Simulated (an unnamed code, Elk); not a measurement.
**Density of states of AlAs**

```cif
data_structure
_symmetry_space_group_name_H-M 'F-43m'
_symmetry_Int_Tables_number 216
_cell_length_a 5.6608
_cell_length_b 5.6608
_cell_length_c 5.6608
_cell_angle_alpha 90.000
_cell_angle_beta 90.000
_cell_angle_gamma 90.000
_cell_volume 181.40
loop_
_atom_site_label
_atom_site_type_symbol
_atom_site_symmetry_multiplicity
_atom_site_Wyckoff_symbol
_atom_site_fract_x
_atom_site_fract_y
_atom_site_fract_z
_atom_site_occupancy
Al1 Al 4 a 0.00000 0.00000 0.00000 1
As1 As 4 c 0.25000 0.25000 0.25000 1
```

The runs use the primitive cell with vectors (0.000, 2.830, 2.830), (2.830, 0.000, 2.830), (2.830, 2.830, 0.000) Å, to which the k mesh refers.

It takes space group F-43m (No. 216, cubic). Conventional cell: a = 5.661 Å, b = 5.661 Å, c = 5.661 Å, α = 90.00°, β = 90.00°, γ = 90.00°. Around Al (site symmetry -43m) lie 4 As at 2.45 Å. As (site symmetry -43m) is surrounded by 4 Al at 2.45 Å.

The cell is COD entry 1540257, as deposited and not checked against the literature; nothing was relaxed.

Level of theory: DFT, PBE, all-electron APW+lo, Dirac cores, scalar-relativistic bands in Elk 11.2.3 with local patches.

The runs use a Γ-centred 9×9×9 k mesh, Fermi–Dirac smearing of 0.0544 eV, R·Kmax = 8 on the mean sphere radius, lmax = 10, no spin polarisation; local orbitals for empty d or f shells were added to the species files; the unnamed code's LAPW agrees with Elk's plain run of this crystal within 0.15 eV in the gap (where the two part, Elk's levels and gaps are left out).

**Question.** Which of the resolved shells contributes most in the top eV of the valence band?

**Answer.** As p, with 42 % of all states there; Al p follows with 8 %.

**Question.** Tabulate the density of states.

**Answer.** States per eV and cell, averaged over 0.6 eV, from -11.9 to 7.0 eV, with energies (bin centres) from the valence-band top; empty bins are left out. The partial columns, the largest 3 alone, are parts inside the muffin-tin spheres by angular momentum, or the part between the spheres (interstitial), summed over atoms of an element.
| E (eV) | total | interstitial | As p | As s |
| --- | --- | --- | --- | --- |
| -11.7 | 0.17 | 0.07 | 0.00 | 0.09 |
| -11.1 | 0.58 | 0.23 | 0.00 | 0.30 |
| -10.5 | 1.40 | 0.50 | 0.00 | 0.81 |
| -10.0 | 1.31 | 0.43 | 0.00 | 0.81 |
| -5.3 | 1.10 | 0.61 | 0.23 | 0.02 |
| -4.8 | 1.30 | 0.70 | 0.28 | 0.05 |
| -4.2 | 0.44 | 0.23 | 0.10 | 0.03 |
| -3.6 | 0.39 | 0.21 | 0.10 | 0.02 |
| -3.0 | 1.10 | 0.63 | 0.32 | 0.02 |
| -2.5 | 1.35 | 0.74 | 0.42 | 0.02 |
| -1.9 | 1.77 | 0.93 | 0.61 | 0.01 |
| -1.3 | 1.68 | 0.84 | 0.64 | 0.01 |
| -0.7 | 1.04 | 0.49 | 0.43 | 0.00 |
| -0.1 | 0.21 | 0.09 | 0.10 | 0.00 |
| 1.6 | 0.05 | 0.04 | 0.00 | 0.00 |
| 2.2 | 0.32 | 0.23 | 0.01 | 0.01 |
| 2.8 | 1.18 | 0.76 | 0.08 | 0.07 |
| 3.3 | 1.93 | 1.21 | 0.17 | 0.11 |
| 3.9 | 0.75 | 0.47 | 0.08 | 0.03 |
| 4.5 | 1.59 | 1.02 | 0.15 | 0.05 |
| 5.1 | 1.67 | 1.07 | 0.17 | 0.03 |
| 5.6 | 1.32 | 0.84 | 0.14 | 0.02 |
| 6.2 | 1.33 | 0.81 | 0.16 | 0.03 |
| 6.8 | 0.94 | 0.56 | 0.13 | 0.02 |

Wall time of the runs with 2 atoms in the input: unnamed code, 16 s on one thread (processor not recorded). The unnamed code was a development build.
